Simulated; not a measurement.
# Ag, Ag31 defect cell: relaxing cell and atoms, single point and relaxing the atoms

Aim: for Ag, Ag31 defect cell, 3 runs in a chain (relaxing cell and atoms, single point and relaxing the atoms).

Method: DFT r2SCAN, scalar-relativistic, plane waves, PAW.

**Experimental background.**

From “Polycyclic aromatic chains on metals and insulating layers by repetitive [3+2] cycloadditions”, 2020, pmc:7083871, for a bulk crystal of Ag: lattice constant a 4.085 Å.

How close the calculation comes is told below.

## (1) The starting structure

The structure is cubic, space group Fm-3m (No. 225). Conventional cell: a = 4.090 Å, b = 4.090 Å, c = 4.090 Å, α = 90.00°, β = 90.00°, γ = 90.00°. Ag (site symmetry m-3m) has 12 Ag at 2.89 Å as nearest neighbours.

Coordinates:

```cif
data_structure
_symmetry_space_group_name_H-M 'P 1'
_symmetry_Int_Tables_number 1
_cell_length_a 2.8921
_cell_length_b 2.8921
_cell_length_c 2.8921
_cell_angle_alpha 60.000
_cell_angle_beta 60.000
_cell_angle_gamma 60.000
_cell_volume 17.10
loop_
_atom_site_label
_atom_site_type_symbol
_atom_site_fract_x
_atom_site_fract_y
_atom_site_fract_z
_atom_site_occupancy
Ag1 Ag 0.00000 0.00000 0.00000 1
```

## (2) Relaxing cell and atoms: Ag, no spin

input.yaml

```yaml
crystal:
  lattice:
    - [0.0, 2.045, 2.045]
    - [2.045, 0.0, 2.045]
    - [2.045, 2.045, 0.0]
  atoms:
    - { symbol: Ag, position: [0.0, 0.0, 0.0] }
scf:
  occupations: { method: gaussian, width: 0.1 }
output:
  forces: true
  stress: true
  eigenvalues: true
  write_density: true
  write_potential: true
  elf: true
  volumetric_format: npy
kpoints:
  mp_grid: { grid: [34, 34, 34] }
hamiltonian:
  xc: r2scan
relax:
  f_tol: 0.003
  max_steps: 60
  cell: { stress_tol: 0.02 }
```

Run with:

```bash
dft run input.yaml --threads 4 --pin off --max-ram 12288MiB --backend cpu --events-out ev --progress --plain --runs-dir out
```

Standard output (excerpt; [...] marks lines left out):

```text
Warning: RAYON_NUM_THREADS=4 ignored (pool sized by the plan → 4); use --threads N
[...]
Pseudopotentials: kind: paw
Pseudopotential: Ag, paw, valence charge 19, recommended cutoff 500 eV (meta_gga), Ag.paw
Functional definition: r2SCAN
[...]
Crystal: 1 atoms, lattice volume = 17.104 Å³
Basis set: ecut = 500 eV, 411 PW (Γ), exchange–correlation on 96×96×96 points (64 copies of the dense FFT grid, shifted against one another)
Bands: 14, of which v1, the nominal top of the filled ones, is band 10 counted from 1 (9 counted from 0)
Symmetry: 48 space group operations
Space group: Fm-3m (ITA 225), of the structure as read, at distance tolerance 2.6e-5 Å
k-points: 1059 of 39304
[...]
SCF iter   1: F=—  HF=-7603.947695 eV  |F-HF|=—  |Δ(HF+E_count)|=         —  Δρ=1.09e-2  dr2=1.87e-2  dr2_τ=5.77e-4  ethr=1.77e-3  ⟨swp⟩=4.5  Hψ=75666  notcnv=0
[...]
relax step   1: F+E_penalty+E_count = -7603.94452446 eV  Δ(F+E_penalty+E_count) = +0.000e0 eV  max|allowed force component| = 0.000e0 eV/Å  Δτ_max = 0.0000 Å  P = +1.116 GPa  Ω = 17.104 Å³  (6 SCF iters, dr2 threshold 1.00e-7 eV, accepted)
[...]
relax step   4: F+E_penalty+E_count = -7603.94503695 eV  Δ(F+E_penalty+E_count) = -2.447e-6 eV  max|allowed force component| = 0.000e0 eV/Å  Δτ_max = 0.0000 Å  P = +0.001 GPa  Ω = 17.285 Å³  energy of the carried Pulay correction = -1.088e-4 eV  (5 SCF iters, dr2 threshold 1.16e-9 eV, accepted)
[...]
relax step   5: F+E_penalty+E_count = -7603.94514813 eV  Δ(F+E_penalty+E_count) = -1.112e-4 eV  max|allowed force component| = 0.000e0 eV/Å  Δτ_max = 0.0000 Å  P = +0.007 GPa  Ω = 17.285 Å³  stress off target by 6.81e-3 GPa  SCF on the basis re-selected at this cell (its energy is not [...]
SCF converged after 6 iterations
Free energy (F): -7603.945148 eV
[...]
E sigma→0 (E₀):  -7603.944365 eV
Entropy (-TS):   -0.001567 eV (-1.567 meV/atom)
Fermi energy:    17.115172 eV
[...]
--- Forces (eV/Å), atoms counted from 1 ---
  atom   1  Ag    -0.00000000     0.00000000     0.00000000
[...]
--- Stress (GPa, compression-positive) ---
        0.006806       0.000000       0.000000
       -0.000000       0.006806       0.000000
        0.000000       0.000000       0.006806
  P = ⅓ Tr σ = 0.0068 GPa (0.068 kbar)
--- Band table (eV; the first three rows and the last of 1059) ---
  k-point 0: bands = ["-77.5958", "-40.1263", "-40.1263", "-40.1263", "9.2044", "11.9443", "11.9443", "11.9443", "12.9607", "12.9607", "33.4015", "37.0895", "37.0895", "37.0895"]
[...]
--- Relaxed structure (4 steps of the walk, 4 accepted, 1 SCFs on fresh bases) ---
  F+E_penalty+E_count = -7603.94514813 eV   max|allowed force component| = 0.000e0 eV/Å   (the final SCF, on the basis selected at the relaxed cell)
  cell:  # Å, volume = 17.2848 Å³
    - [-9.951898501749198e-35, 2.0521598404415253, 2.0521598404415253]
    - [2.0521598404415253, -4.85652646885361e-35, 2.0521598404415253]
    - [2.0521598404415253, 2.0521598404415253, -1.2738430082238977e-34]
  atoms:
    - { symbol: Ag, position: [0.0, 0.0, 0.0] }
```

It took 77 s on 4 threads of Arm Neoverse N1, shared host; peak memory 0.67 GiB.

Step by step:

```csv
step,E - E(step 1) (eV/cell),largest force component (eV/Å),pressure (GPa),volume (Å³)
1,0.0000,0.0000,1.12,17.10
2,-0.0001,0.0000,-0.82,17.43
3,-0.0005,0.0000,-0.02,17.29
4,-0.0005,0.0000,0.00,17.28
5,-0.0006,0.0000,0.01,17.28
```

Step 1 is the start. Step 5 repeats the geometry before it on a plane-wave basis chosen anew for that cell, so its energy need not be comparable with the rows above.

Lengths and angles in the start's conventional setting:

|  | before | after | change |
| --- | --- | --- | --- |
| a (Å) | 4.090 | 4.104 | +0.4 % |
| b (Å) | 4.090 | 4.104 | +0.4 % |
| c (Å) | 4.090 | 4.104 | +0.4 % |
| volume (Å³/atom) | 17.10 | 17.28 | +1.1 % |
| shortest distance (Å) | 2.892 | 2.902 | +0.4 % |
| space group (0.01 Å) | Fm-3m | Fm-3m | same |

Forces and stress were held to the start's 48 operations: a distortion of lower symmetry was not tested.

The maps below are laid out on this run's own conventional cell (a, b, c = 4.104, 4.104, 4.104 Å).

Density in a lattice plane of the grid's cell (edges 4.10 and 4.10 Å, at 0.000 of the third edge), which holds Ag.

Ten even steps from '0' (0.09 e/Å³) to '9' (21.03 e/Å³):
```
875310000000000000001357
543210000000000000001234
221000000000000000000012
000000000000000000000000
000000000000000000000000
000000000000000000000000
000000000012221000000000
000000001234543210000000
000000001357875310000000
000000001368986310000000
000000001357875310000000
000000001234543210000000
000000000012221000000000
000000000000000000000000
000000000000000000000000
000000000000000000000000
221000000000000000000012
543210000000000000001234
875310000000000000001357
986310000000000000001368
```
Columns run along the first of these edges and rows up along the second, over one cell in 24 and 20 even steps from the bottom left corner. Atoms in the plane (fractional): Ag at (0.00, 0.00), Ag at (0.50, 0.50).

ELF in the same plane.

Ten even steps from ' ' (0.15) to '@' (0.87):
```
@@%%##**==::..                      ..::==**##%%
##****++--::                          ::--++****
++++==--::..                          ..::--==++
----::....                              ....::--
......              ..........              ....
                ....::------::....              
              ..::--==++++++==--::..            
              ::--++****##****++--::            
            ..::==**##%%@@%%##**==::..          
            ..--==**##@@@@@@##**==--..          
            ..::==**##%%@@%%##**==::..          
              ::--++****##****++--::            
              ..::--==++++++==--::..            
                ....::------::....              
......              ..........              ....
----::....                              ....::--
++++==--::..                          ..::--==++
##****++--::                          ::--++****
@@%%##**==::..                      ..::==**##%%
@@@@##**==--..                      ..--==**##@@
```
Columns run along the first of these edges and rows up along the second, over one cell in 24 and 20 even steps from the bottom left corner. Atoms in the plane (fractional): Ag at (0.00, 0.00), Ag at (0.50, 0.50).

Both are smooth fields of the valence electrons: close to the nuclei they are not physical.

## (3) Single point

It takes the final geometry of step 2: a supercell is built.

input.yaml

```yaml
crystal:
  lattice:
    - [8.2086393618, 0.0, 0.0]
    - [0.0, 8.2086393618, 0.0]
    - [0.0, 0.0, 8.2086393618]
  atoms:
    - { symbol: Ag, position: [0.5, 0.0, 0.0] }
    - { symbol: Ag, position: [0.75, 0.25, 0.0] }
    - { symbol: Ag, position: [0.75, 0.0, 0.25] }
    - { symbol: Ag, position: [0.0, 0.0, 0.0] }
    - { symbol: Ag, position: [0.25, 0.25, 0.0] }
    - { symbol: Ag, position: [0.5, 0.5, 0.0] }
    - { symbol: Ag, position: [0.75, 0.75, 0.0] }
    - { symbol: Ag, position: [0.25, 0.0, 0.25] }
    - { symbol: Ag, position: [0.5, 0.25, 0.25] }
    - { symbol: Ag, position: [0.75, 0.5, 0.25] }
    - { symbol: Ag, position: [0.5, 0.0, 0.5] }
    - { symbol: Ag, position: [0.75, 0.25, 0.5] }
    - { symbol: Ag, position: [0.75, 0.0, 0.75] }
    - { symbol: Ag, position: [0.0, 0.5, 0.0] }
    - { symbol: Ag, position: [0.25, 0.75, 0.0] }
    - { symbol: Ag, position: [0.0, 0.25, 0.25] }
    - { symbol: Ag, position: [0.25, 0.5, 0.25] }
    - { symbol: Ag, position: [0.5, 0.75, 0.25] }
    - { symbol: Ag, position: [0.0, 0.0, 0.5] }
    - { symbol: Ag, position: [0.25, 0.25, 0.5] }
    - { symbol: Ag, position: [0.5, 0.5, 0.5] }
    - { symbol: Ag, position: [0.75, 0.75, 0.5] }
    - { symbol: Ag, position: [0.25, 0.0, 0.75] }
    - { symbol: Ag, position: [0.5, 0.25, 0.75] }
    - { symbol: Ag, position: [0.75, 0.5, 0.75] }
    - { symbol: Ag, position: [0.0, 0.75, 0.25] }
    - { symbol: Ag, position: [0.0, 0.5, 0.5] }
    - { symbol: Ag, position: [0.25, 0.75, 0.5] }
    - { symbol: Ag, position: [0.0, 0.25, 0.75] }
    - { symbol: Ag, position: [0.25, 0.5, 0.75] }
    - { symbol: Ag, position: [0.5, 0.75, 0.75] }
    - { symbol: Ag, position: [0.0, 0.75, 0.75] }
scf:
  occupations: { method: gaussian, width: 0.1 }
output:
  forces: true
  stress: true
  eigenvalues: true
kpoints:
  mp_grid: { grid: [6, 6, 6] }
hamiltonian:
  xc: r2scan
```

Run with:

```bash
dft run input.yaml --threads 4 --pin off --max-ram 12288MiB --backend cpu --events-out ev --progress --plain --runs-dir out
```

Standard output (excerpt; [...] marks lines left out):

```text
Warning: RAYON_NUM_THREADS=4 ignored (pool sized by the plan → 4); use --threads N
[...]
[... 3 set-up lines as earlier in the session ...]
[...]
Crystal: 32 atoms, lattice volume = 553.113 Å³
Basis set: ecut = 500 eV, 13949 PW (Γ), exchange–correlation on 240×240×240 points (64 copies of the dense FFT grid, shifted against one another)
Bands: 365, of which v1, the nominal top of the filled ones, is band 304 counted from 1 (303 counted from 0)
Symmetry: 1536 space group operations
Space group: Fm-3m (ITA 225), of the structure as read, at distance tolerance 8.2e-5 Å
k-points: 20 of 216
[...]
SCF iter   1: F=—  HF=-243326.426449 eV  |F-HF|=—  |Δ(HF+E_count)|=         —  Δρ=1.09e-2  dr2=6.05e-1  dr2_τ=1.84e-2  ethr=1.77e-3  ⟨swp⟩=4.3  Hψ=21942  notcnv=0  defer=382
[...]
SCF converged after 8 iterations
Free energy (F): -243326.320684 eV
[...]
E sigma→0 (E₀):  -243326.308046 eV
Entropy (-TS):   -0.025277 eV (-0.790 meV/atom)
Fermi energy:    17.123872 eV
[...]
--- Forces (eV/Å), atoms counted from 1 ---
  atom   1  Ag    -0.00000000     0.00000000     0.00000000
  atom   2  Ag    -0.00000000     0.00000000     0.00000000
  atom   3  Ag    -0.00000000     0.00000000    -0.00000000
  atom   4  Ag    -0.00000000     0.00000000     0.00000000
  atom   5  Ag    -0.00000000     0.00000000     0.00000000
  atom   6  Ag     0.00000000     0.00000000    -0.00000000
  atom   7  Ag    -0.00000000     0.00000000     0.00000000
  atom   8  Ag    -0.00000000     0.00000000    -0.00000000
[...]
--- Stress (GPa, compression-positive) ---
       -0.021521       0.000000      -0.000000
       -0.000000      -0.021521       0.000000
        0.000000       0.000000      -0.021521
  P = ⅓ Tr σ = -0.0215 GPa (-0.215 kbar)
--- Band table (eV; the first three rows and the last of 20) ---
[...]
```

Run time: 3.8 min. Hardware: 4 threads of Arm Neoverse N1, shared host; peak memory 6.7 GiB.

## (4) Relaxing the atoms: Ag31 defect cell

It takes the final geometry of step 2: a supercell is built; 1 atom is removed.

Changes to input.yaml since step 3:

```diff
@@ -6,3 +6,2 @@
   atoms:
-    - { symbol: Ag, position: [0.5, 0.0, 0.0] }
     - { symbol: Ag, position: [0.75, 0.25, 0.0] }
@@ -42,3 +41,3 @@
   forces: true
-  stress: true
+  stress: false
   eigenvalues: true
@@ -48 +47,4 @@
   xc: r2scan
+relax:
+  f_tol: 0.01
+  max_steps: 25
```

Run with:

```bash
dft run input.yaml --threads 4 --pin off --max-ram 12288MiB --backend cpu --events-out ev --progress --plain --runs-dir out
```

Standard output (excerpt; [...] marks lines left out):

```text
Warning: RAYON_NUM_THREADS=4 ignored (pool sized by the plan → 4); use --threads N
[...]
[... 3 set-up lines as earlier in the session ...]
[...]
Crystal: 31 atoms, lattice volume = 553.113 Å³
Basis set: ecut = 500 eV, 13949 PW (Γ), exchange–correlation on 240×240×240 points (64 copies of the dense FFT grid, shifted against one another)
Bands: 354, of which v1, the nominal top of the filled ones, is band 295 counted from 1 (294 counted from 0)
[... 1 set-up line as earlier in the session ...]
Space group: Pm-3m (ITA 221), of the structure as read, at distance tolerance 8.2e-5 Å
k-points: 20 of 216
[...]
SCF iter   1: F=—  HF=-235721.547759 eV  |F-HF|=—  |Δ(HF+E_count)|=         —  Δρ=1.08e-2  dr2=5.97e-1  dr2_τ=1.85e-2  ethr=1.77e-3  ⟨swp⟩=4.5  Hψ=21070  notcnv=0  defer=411
[...]
    - { symbol: Ag, position: [2.1473752338087007e-19, 1.9769486279508702e-19, 0.5] }
    - { symbol: Ag, position: [0.25071382028997957, 0.24928617971002046, 0.5] }
    - { symbol: Ag, position: [0.5, 0.5, 0.5] }
    - { symbol: Ag, position: [0.7492861797100204, 0.7507138202899797, 0.5] }
    - { symbol: Ag, position: [0.2533183488819083, 1.9769486279508707e-19, 0.7533183488819083] }
    - { symbol: Ag, position: [0.5, 0.24668165111809176, 0.7533183488819083] }
    - { symbol: Ag, position: [0.7492861797100204, 0.5, 0.7507138202899797] }
    - { symbol: Ag, position: [2.147375233808704e-19, 0.7507138202899797, 0.24928617971002046] }
    - { symbol: Ag, position: [2.1473752338087002e-19, 0.5, 0.5] }
    - { symbol: Ag, position: [0.25071382028997957, 0.7507138202899797, 0.5] }
    - { symbol: Ag, position: [2.147375233808705e-19, 0.24928617971002046, 0.7507138202899797] }
    - { symbol: Ag, position: [0.25071382028997957, 0.5, 0.7507138202899797] }
    - { symbol: Ag, position: [0.5, 0.7533183488819083, 0.7533183488819083] }
    - { symbol: Ag, position: [2.1473752338087036e-19, 0.7507138202899797, 0.7507138202899797] }
```

Run time: 17 min. Hardware: 4 threads of Arm Neoverse N1, shared host; peak memory 6.5 GiB.

Relaxation path:

| step | energy from step 1 (eV/cell) | largest force component (eV/Å) |
| --- | --- | --- |
| 1 | 0.0000 | 0.1300 |
| 2 | -0.0276 | 0.0780 |
| 3 | -0.0437 | 0.0011 |
| 4 | -0.0437 | 0.0012 |

Step 1 is the start.

## (5) Results

```
step            system    k mesh  energy (eV)  gap on the mesh (eV)     time
   2                Ag  34×34×34    -7603.944                  0.00     77 s
   3                Ag     6×6×6  -243326.308                  0.00  3.8 min
   4  Ag31 defect cell     6×6×6  -235721.468                  0.00   17 min
```

Totals of different systems or levels have different zeros; only balanced differences at one level mean anything.

```
                           quantity                                                                      value
relaxed cell, step 2 (conventional)  a = 4.104 Å, b = 4.104 Å, c = 4.104 Å, α = 90.00°, β = 90.00°, γ = 90.00°
```

In words: Measured lattice constant a of Ag: 4.085 Å (quoted in “Polycyclic aromatic chains on metals and insulating layers by repetitive [3+2] cycloadditions”, 2020, pmc:7083871). This calculation gives 4.104 Å (+0.5 %). 3 values of this kind are on record in papers (4.085 to 4.086 Å); this one was drawn at random among those near their median. That is the cell relaxed with r2SCAN, without thermal expansion or zero-point motion.
